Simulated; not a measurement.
## Sensitivity of the gradients in SiC with Fe replacing C to the input

Cell: a supercell of SiC (space group P6_3mc) built from a COD entry, with the ions relaxed around the defect (PBE).

```cif
data_structure
_symmetry_space_group_name_H-M 'P 1'
_symmetry_Int_Tables_number 1
_cell_length_a 6.1900
_cell_length_b 6.1900
_cell_length_c 15.1700
_cell_angle_alpha 90.000
_cell_angle_beta 90.000
_cell_angle_gamma 120.000
_cell_volume 503.38
loop_
_atom_site_label
_atom_site_type_symbol
_atom_site_fract_x
_atom_site_fract_y
_atom_site_fract_z
_atom_site_occupancy
Si1 Si 0.98783 0.97499 0.11956 1
Si2 Si 0.98755 0.51330 0.11951 1
Si3 Si 0.50039 0.00027 0.12358 1
Si4 Si 0.52738 0.51384 0.11938 1
Si5 Si 0.00008 0.99965 0.62565 1
Si6 Si 0.00008 0.50060 0.62565 1
Si7 Si 0.50041 0.00030 0.62765 1
Si8 Si 0.50100 0.50059 0.62566 1
Si9 Si 0.16692 0.33350 0.30614 1
Si10 Si 0.16755 0.83383 0.29225 1
Si11 Si 0.66682 0.33314 0.29227 1
Si12 Si 0.66682 0.83381 0.29227 1
Si13 Si 0.33264 0.16791 0.79123 1
Si14 Si 0.33268 0.66493 0.79123 1
Si15 Si 0.83578 0.16796 0.79123 1
Si16 Si 0.83367 0.66691 0.79103 1
Si17 Si 0.16711 0.33368 0.96013 1
Si18 Si 0.16731 0.83379 0.95436 1
Si19 Si 0.66696 0.33330 0.95432 1
Si20 Si 0.66700 0.83390 0.95434 1
Si21 Si 0.33548 0.16518 0.46122 1
Si22 Si 0.33548 0.67046 0.46123 1
Si23 Si 0.83021 0.16518 0.46124 1
Si24 Si 0.83370 0.66692 0.45854 1
C25 C 0.99705 0.99360 0.99491 1
C26 C 0.99701 0.50369 0.99489 1
C27 C 0.50038 0.00031 0.99762 1
C28 C 0.50734 0.50380 0.99484 1
C29 C 0.00008 0.99966 0.50082 1
C30 C 0.00009 0.50056 0.50082 1
C31 C 0.50040 0.00029 0.50453 1
C32 C 0.50094 0.50054 0.50082 1
Fe33 Fe 0.16814 0.33448 0.16735 1
C34 C 0.17066 0.83550 0.16749 1
C35 C 0.66541 0.33004 0.16751 1
C36 C 0.66553 0.83567 0.16750 1
C37 C 0.33301 0.16764 0.66705 1
C38 C 0.33302 0.66556 0.66705 1
C39 C 0.83515 0.16765 0.66705 1
C40 C 0.83371 0.66694 0.66671 1
C41 C 0.16708 0.33365 0.83392 1
C42 C 0.16830 0.83423 0.83064 1
C43 C 0.66633 0.33220 0.83060 1
C44 C 0.66635 0.83426 0.83062 1
C45 C 0.33755 0.16306 0.33806 1
C46 C 0.33756 0.67462 0.33806 1
C47 C 0.82594 0.16304 0.33808 1
C48 C 0.83374 0.66692 0.33342 1
```

Atoms are numbered from 1 in the order listed; like atoms form one site, named after its first atom.

Reference run. The numbers come from a DFT calculation (PBE, plane waves and PAW, scalar-relativistic, collinear spin, 420 eV cutoff, Γ-centred 4×4×2 k-points, Fermi–Dirac smearing 0.01 eV, cell charge -1). Start moments as typed (μB): 5 on each Fe, none on the rest. The program fits them to the shells of the files, so those used differ somewhat.

Question: The input is changed as follows: `basis.ecutwfc`: not typed → 350 eV; `scf.occupations.method`: fermi_dirac → methfessel_paxton; `scf.occupations.width`: 0.01 → 0.3. What happens to V_zz (10²¹ V/m²) and η?

Answer: 

```
site  atom  V_zz reference  η reference  V_zz changed  η changed
 Si1     1           -2.73         0.06         -2.66       0.04
 Si2     2           -2.72         0.06         -2.65       0.04
 Si4     4           -2.69         0.06         -2.62       0.04
 Si5     5           -0.16         0.48         -0.16       0.65
 Si7     7           -0.54         0.00         -0.57       0.00
 Si8     8           -0.16         0.49         -0.16       0.66
 Si9     9           -2.75         0.01         -2.94       0.01
Si10    10            0.38         0.62          0.37       0.71
Si11    11            0.38         0.63          0.37       0.74
Si12    12            0.38         0.63          0.37       0.73
Si17    17            1.08         0.02          1.05       0.02
  Fe    33            2.65         0.01          1.50       0.01
```

The largest change of V_zz is on Fe, from 2.65 to 1.50. In per cent, |V_zz| changes by -2 to +7 on Si, -43 on Fe (all sites that start above 2). Where |V_zz| stays above 0.1, η moves most on Si8, from 0.49 to 0.66. The table leaves out 27 of the 39 sites, with |V_zz| up to 0.52; their tensors move by 0.04 at most along any direction. The statements above cover all sites. The absolute magnetisation of the cell goes from 0.3 to 0.0 μB. New warnings: cutoff below recommended, stability check not made. In the changed run the cutoff of 350 eV lies below the one recommended for these PAW files and the smearing of 0.30 eV is wide against a gap of 0.0 eV, so its values aren't converged ones.

On the reference run: The defect repeats with the cell of 48 atoms, so it feels its images: sites between two images don't show the values beside a lone defect, and zeros or small values of η there can come from the images' arrangement. C and Si carry a gradient in the pure host already, so the values there aren't the defect's effect alone. The centre was started off its lattice site, so that it could distort. A uniform background compensates the cell's charge. The defect cell has no gap above 0.1 eV on its mesh, so the values can hang on the smearing and the k-mesh. With these PAW files V_zz is typically within 2 to 3 % of all-electron values, but misses above 10 % occur on Fe. The run lost most of its start moments on Fe; a state with other moments may lie lower.

Of two timed runs behind this (inputs of 48 atoms), the shorter needed 3.8 min of wall time and the longer 12 min, on 4 threads of Arm Neoverse V1. Launch command: `dft run input.yaml --threads 4 --pin off --max-ram 10240MiB --backend cpu --events-out ev --progress --plain --runs-dir out`. The machines were shared, so the times are rough. The program was a development build.
